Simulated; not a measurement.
Input of a run:

The input input.yaml:

```yaml
crystal:
  lattice:
    - [4.2214672133, 0.0, 0.0]
    - [-2.1107336067, 3.655897848, 0.0]
    - [0.0, 0.0, 6.81671783]
  atoms:
    - { symbol: Se, position: [0.3333333333, 0.6666666667, 0.37668776] }
    - { symbol: Se, position: [0.6666666667, 0.3333333333, 0.87668776] }
    - { symbol: Mg, position: [0.3333333333, 0.6666666667, 0.99831224] }
    - { symbol: Mg, position: [0.6666666667, 0.3333333333, 0.49831224] }
kpoints:
  mp_grid: { grid: [7, 7, 4] }
scf:
  occupations: { method: fixed }
hamiltonian:
  xc: pbe
  pseudopotentials: { kind: all_electron, datasets: crystal }
output: {}
dielectric: {}
```

Potentials or basis: all-electron PAW datasets made for the crystal.

The run is started by

```sh
$ dft run input.yaml --threads 2 --pin off --max-ram 6144MiB --backend cpu --events-out ev --progress --plain --runs-dir out
```

(1) Estimate the electronic dielectric tensor (diagonal).

(2) What does it give for the Born charges (mean of the diagonal)?

(3) What does it give for the band gap on the k mesh?

Answers

(1) 4.61, 4.61, 4.74.

(2) Se -1.91; Mg +1.91 e.

(3) 2.66 eV, direct.

Run time: the run behind this (4 atoms in its input) needed 80 s (wall time) on 2 threads of Intel Xeon Platinum 8488C (Sapphire Rapids), with a peak memory of 1.5 GiB. The host was shared with other jobs. The program was a development build.
